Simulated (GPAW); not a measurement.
Runs of GPAW 26.7.0 on SiC (Moissanite). It takes space group P6_3mc (No. 186, hexagonal). The conventional cell has a = 3.076 Å, b = 3.076 Å, c = 5.048 Å, α = 90.00°, β = 90.00°, γ = 120.00°. Si (site symmetry 3m) is surrounded by 4 C at 1.87 to 1.94 Å. Around C (site symmetry 3m) lie 4 Si at 1.87 to 1.94 Å. 

| task | level | potentials or basis | cell | cutoff (eV) | band path | band points | optimizer | fmax | max steps | grid spacing | gap on the mesh (eV) | pressure (GPa) | relaxed volume (Å³/atom) | largest force (eV/Å) |
| --- | --- | --- | --- | --- | --- | --- | --- | --- | --- | --- | --- | --- | --- | --- |
| band structure | BEEF-vdW | GPAW PAW data sets (gpaw-data 1.2.1), pw | as given | 800 | GMKGALHA,LM,KH | 60 | - | - | - | - | - | - | - | 0.77 |
| band structure | LDA | PAW data sets generated in the run's folder for this functional, pw | as given | 800 | GMKGALHA,LM,KH | 60 | - | - | - | - | - | -2.8 | - | 0.74 |
| band structure | optPBE-vdW | GPAW PAW data sets (gpaw-data 1.2.1), pw | as given | 800 | GMKGALHA,LM,KH | 60 | - | - | - | - | - | - | - | 0.79 |
| band structure | TASK | GPAW PAW data sets (gpaw-data 1.2.1), pw | as given | 800 | GMKGALHA,LM,KH | 60 | - | - | - | - | - | 8.8 | - | 0.81 |
| relaxation of cell and atoms | r2SCAN+D3(BJ) | GPAW PAW data sets (gpaw-data 1.2.1), pw | relaxed | 800 | - | - | LBFGS | 0.02 eV/Å | 100 | - | (a) | -0.1 | 10.29 | 0.02 |
| relaxation of cell and atoms | RPBE | the program's PAW data sets (release 1.2.1) made for this functional, pw | relaxed | 800 | - | - | LBFGS | 0.01 eV/Å | 60 | - | (b) | 0.0 | 10.72 | - |
| relaxation of cell and atoms | PW91+D4 | PAW data sets generated in the run's folder for this functional, pw | relaxed to 10 GPa | 800 | - | - | LBFGS | 0.02 eV/Å | 40 | - | 2.56 | 9.9 | - | 0.01 |

Alike in all rows: no spin polarisation; k mesh 7 × 7 × 4; smearing fermi-dirac 0.05 eV.

Task: Fill in the values left out.

Result: (a) 3.00; (b) 2.67.

Caveats: the PAW data sets were made with another functional, which shifts forces and pressure a little (some runs); the real-space grid changes only in steps as the cell moves (some runs); an odd mesh through Γ misses points on the zone boundary, where band edges often lie (some runs).

Wall-clock times with 4 atoms in the input: optPBE-vdW band structure, 43 s; LDA band structure, 44 s; BEEF-vdW band structure, 49 s; TASK band structure, 2.2 min; PW91+D4 cell relaxation, 2.4 min; RPBE cell relaxation, 3.9 min; r2SCAN+D3(BJ) cell relaxation, 6.5 min. They ran on one thread of Arm Neoverse N1 or Arm Neoverse V2. Each time covers all that its run computed. The hosts were shared, so the times are rough.
